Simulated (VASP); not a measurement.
A calculation with VASP 6.6.1 of HfS2 (ASE script, structure from a CIF):

run.py

```python
from ase.calculators.vasp import Vasp
from ase.dft.bandgap import bandgap
from ase.io import read

atoms = read('HfS2.cif', primitive_cell=True, subtrans_included=False)
calc = Vasp(
    directory='calc',
    xc='pbe',
    pp='PBE',
    setups='minimal',
    prec='Accurate',
    encut=500,
    ediff=1e-06,
    ismear=0,
    sigma=0.02,
    lreal=False,
    lasph=True,
    nelm=100,
    algo='Fast',
    isif=2,
    lwave=False,
    lcharg=False,
    kpts=[8, 8, 5],
    gamma=True,
    nbands=15,
)
atoms.calc = calc

print('energy (eV):', atoms.get_potential_energy())
print('free energy (eV):', atoms.get_potential_energy(force_consistent=True))
print('forces (eV/A):')
print(atoms.get_forces())
print('stress (eV/A^3, Voigt):', atoms.get_stress())
print('Fermi level (eV):', calc.get_fermi_level())
gap, top, bottom = bandgap(calc)
print('band gap (eV):', gap, 'from (spin, k, band)', top, 'to', bottom)
```

Contents of HfS2.cif:

```cif
data_HfS2
_cell_length_a 3.63966418
_cell_length_b 3.63966418
_cell_length_c 6.05556247
_cell_angle_alpha 90.00000000
_cell_angle_beta 90.00000000
_cell_angle_gamma 120.00000000
_space_group_name_H-M_alt 'P-3m1'
_space_group_name_Hall '-P 3 2"'
_space_group_IT_number 164
loop_
_space_group_symop_operation_xyz
'x,y,z'
'-x,-y,-z'
'-y,x-y,z'
'y,-x+y,-z'
'-x+y,-x,z'
'x-y,x,-z'
'y,x,-z'
'-y,-x,z'
'x-y,-y,-z'
'-x+y,y,z'
'-x,-x+y,-z'
'x,x-y,z'
loop_
_atom_site_label
_atom_site_type_symbol
_atom_site_symmetry_multiplicity
_atom_site_Wyckoff_symbol
_atom_site_fract_x
_atom_site_fract_y
_atom_site_fract_z
_atom_site_occupancy
Hf1 Hf 1 a 0.0000000000 0.0000000000 0.0000000000 1
S1 S 2 d 0.3333333333 0.6666666667 0.2360479500 1
```

Potentials or basis: VASP PAW PBE potentials, release 64 (Hf, S).

Run with:

```sh
$ python run.py
```

The cell is a database's computed one.

Question: Write the same calculation in another form: native input, structure from a POSCAR.

Answer: As run:

File INCAR:

```
SYSTEM = HfS2
ALGO = Fast
EDIFF = 1E-6
ENCUT = 500
GGA = PE
ISIF = 2
ISMEAR = 0
LASPH = .TRUE.
LCHARG = .FALSE.
LREAL = .FALSE.
LWAVE = .FALSE.
NELM = 80
PREC = Accurate
SIGMA = 0.02
```

KPOINTS

```
k-points
0
G
  8 8 5
  0 0 0
```

POSCAR

```
HfS2
1.0
    3.6396641800      0.0000000000      0.0000000000
   -1.8198320900      3.1520416411      0.0000000000
    0.0000000000      0.0000000000      6.0555624700
Hf S
1 2
Direct
    0.0000000000      0.0000000000      0.0000000000
    0.3333333333      0.6666666667      0.2360479500
    0.6666666667      0.3333333333      0.7639520500
```

Potentials or basis: VASP PAW PBE potentials, release 64 (Hf, S).

The run is started by

```bash
$ cat potpaw_PBE.64/Hf/POTCAR potpaw_PBE.64/S/POTCAR > POTCAR
$ mpirun -np 1 vasp_std > vasp.out
```

Both were run:

|  | ASE script, structure from a CIF | native input, structure from a POSCAR |
| --- | --- | --- |
| Pressure | 0.9 GPa | 0.9 GPa |
| Largest force | 0.119 eV/Å | 0.116 eV/Å |
| Band gap on the k mesh | 1.20 eV, indirect (least direct gap 1.91 eV) | 1.20 eV, indirect (least direct gap 1.91 eV) |

Keys that steer only the numerical path or the files written may differ.

Caveat: spin-orbit coupling is left out, which moves the levels of the heavy elements; an odd mesh through Γ misses points on the zone boundary, where band edges often lie; this functional lacks dispersion, which binds the layers, so the pressure and a relaxed spacing across them are unreliable.

Of two timed runs behind this (PBE single point; inputs of 3 atoms), the shorter took 50 s of wall time and the longer 54 s, on one MPI rank of Intel Xeon Platinum 8488C (Sapphire Rapids). The hosts were shared with other jobs, which can slow a run.
